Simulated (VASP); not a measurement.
# Density of states at the Fermi level: NEDOS in 6 materials

VASP 6.6.1, density of states at the Fermi level. Wanted: states at the Fermi level within 5 %; Fermi level on the dense mesh within 0.02 eV.

Each entry is the loosest tested value from which on all tighter ones lie within half of the tolerance of the tightest run of that material's series.

| Material | Functional | States at the Fermi level: NEDOS | Fermi level on the dense mesh: NEDOS |
|---|---|---|---|
| Nb (Im-3m) | PBEsol | 1001 | ≤ 301 |
| Ba (Im-3m) | PBEsol | 1001 | ≤ 301 |
| W (Im-3m) | LDA | 1001 | 1001 |
| AlCo (Pm-3m) | LDA | 1001 | ≤ 301 |
| Pd (Fm-3m) | PBEsol | 1001 | ≤ 301 |
| Y (P6_3/mmc) | PBEsol | 1001 | ≤ 301 |

A ≤ means that even the loosest run tried was enough; a > means that the value before the tightest run was still off, so the need isn't settled.

In 5 of the 6 materials the states at the Fermi level asks for a tighter value than the Fermi level on the dense mesh, and in 1 both need the same.

Wall time of the runs: PBEsol relaxation (4 runs), 3.8 to 23 min each; LDA relaxation (2 runs), 19 to 29 min each. They ran on 2 MPI ranks of various Intel Xeon processors. The times give a sense of scale, and aren't a controlled comparison. The hosts were shared with other jobs, which can slow a run.
